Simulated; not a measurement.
**Sn₂Ir polymorphs, one row open**

Level of theory: DFT PBE, scalar-relativistic, plane waves, PAW. All cells share a 420 eV cutoff and Γ-centred k meshes spaced at most about 0.3 Å⁻¹ (about 0.25 or finer for metals, 2π included). No spin polarisation.

All energies are static (0 K, no zero-point motion). Rows are sorted by volume; energies count from the lowest form computed. Coordination counts all near atoms (those within 1.25 times the shortest distance at each site; a plus sign parts nearer from farther groups). The table shows 5 of 6 forms computed.

```tsv
row	form	source	atoms	coordination	V (Å³/atom)	gap on mesh (eV)	ΔE (meV/atom)
1	fluorite type, Fm-3m	COD	3	Sn 4+6, Ir 8	22.2	0	0
2	P4/mmm	invented	3	Sn 4+6, Ir 8+2	22.8	0	394
3	anatase type, I4_1/amd	invented	6	Sn 3, Ir 6	28.7	0	227
4	cuprite type, Pn-3m	invented	6	Sn 2, Ir 4	32.3	0	?
5	beta-cristobalite type, Fd-3m	invented	6	Sn 2, Ir 4	63.2	0	690
```

The cell of row 4:

```
Sn Ir
1.0
     5.78733    0.00000    0.00000
     0.00000    5.78733    0.00000
     0.00000    0.00000    5.78733
Sn Ir
4 2
Cartesian
  1.4468 1.4468 1.4468
  1.4468 4.3405 4.3405
  4.3405 4.3405 1.4468
  4.3405 1.4468 4.3405
  0.0000 0.0000 0.0000
  2.8937 2.8937 2.8937
```

**Question.** Estimate the missing energy, and say where the row ranks.

**Answer.** 0.65 eV/atom, which puts it above row 2 and below row 5. Counting all near atoms, row 4 has Sn 2, Ir 4 and the lowest form (row 1) has Sn 4+6, Ir 8.

The lowest form is a structure that the Crystallography Open Database (COD) lists.

Spin–orbit coupling, which can matter for Ir, is left out. Cells relaxed within their symmetry can be saddle points. Some candidate types were left out of the draw beforehand, so a known form may be missing.
